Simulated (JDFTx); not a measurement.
The system is InP.

```xyz
4
Lattice="4.1681 0.0000 0.0000 -2.0841 3.6097 0.0000 0.0000 0.0000 6.8400" Properties=species:S:1:pos:R:3 pbc="T T T"
In    0.0000    2.4065    0.0013
In    2.0841    1.2032    3.4213
P     0.0000    2.4065    2.5637
P     2.0841    1.2032    5.9837
```

Measurements of this composition are mostly on another form, of space group No. 216.

Base run:

```yaml
Program: JDFTx 1.7.0 (patched build)
Functional: BLYP
Potentials_or_basis: PseudoDojo-SR-PBE-0.5-standard
Cutoff: 952 eV
Density_cutoff: 7619 eV
k_mesh: 7 × 7 × 4
Occupations: fermi-dirac, width 0.05 eV
Spin: no spin polarisation
```

Its results: band gap on the k mesh 0.56 eV, direct; pressure 5.2 GPa.

Q: After a change of settings the same cell gave: band gap on the k mesh 0.55 eV, direct; pressure -0.8 GPa. Which change was it?
A. functional from BLYP to PBE
B. functional from BLYP to PBE; k mesh from 7 × 7 × 4 to 5 × 5 × 3
C. functional from BLYP to PBEsol; potentials or basis from PseudoDojo-SR-PBE-0.5-standard to PseudoDojo-SR-PBEsol-0.4.1-standard

A: C.

Caveats: the empty levels aren't tightly converged; spin-orbit coupling is left out, which moves the levels of the heavy elements; the potentials were made for another functional, which shifts forces and pressure (some runs).

Run times: 5 timed runs behind this (inputs of 4 atoms) needed 2.5 to 5.9 min of wall time each (median 5.3 min), on one thread of Arm Neoverse V1 or Arm Neoverse V2. Among them: PBE single point (2 runs), 2.5 to 4.8 min each; BLYP single point, 5.7 min; PBEsol single point, 5.9 min. The times give a sense of scale, and aren't a controlled comparison. The hosts were shared with other jobs.
